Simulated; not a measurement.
## K2S: the effect of functional

The system is K2S.

```
K S
1.0
     0.00000    3.75572    3.75572
     3.75572    0.00000    3.75572
     3.75572    3.75572    0.00000
K S
2 1
Direct
  0.25000 0.25000 0.25000
  0.75000 0.75000 0.75000
  0.00000 0.00000 0.00000
```

The cell is a database's computed one.

The cell isn't the ideal one: volume scaled by 1.04.

Alike in all runs:

| Quantity | Value |
| --- | --- |
| Program | unnamed code |
| Task | single point |
| Potentials or basis | all-electron LAPW, scalar-relativistic |
| Cutoff | 116 eV (chosen from the basis error) |
| Basis error allowed | 0.002 eV/atom |
| k mesh | 6 × 6 × 6 |
| Occupations | fermi-dirac, width 0.05 eV |
| Spin | no spin polarisation |

| functional | gap on the mesh (eV) | pressure (GPa) |
| --- | --- | --- |
| LDA | 2.01 | -2.3 |
| PBEsol | 2.18 | -1.2 |
| r2SCAN | ? | ? |

Q: What does the run with functional r2SCAN give?

A: gap on the mesh 2.65 eV; pressure -0.8 GPa.

A k mesh can miss the band edges.

Wall time of the runs with 3 atoms in the input: LDA single point, 1.7 s; PBEsol single point, 1.8 s; r2SCAN single point, 2.6 s. They ran on 2 threads of Arm Neoverse V1. The times give a sense of scale, and aren't a controlled comparison. The hosts were shared with other jobs. The program was a development build.
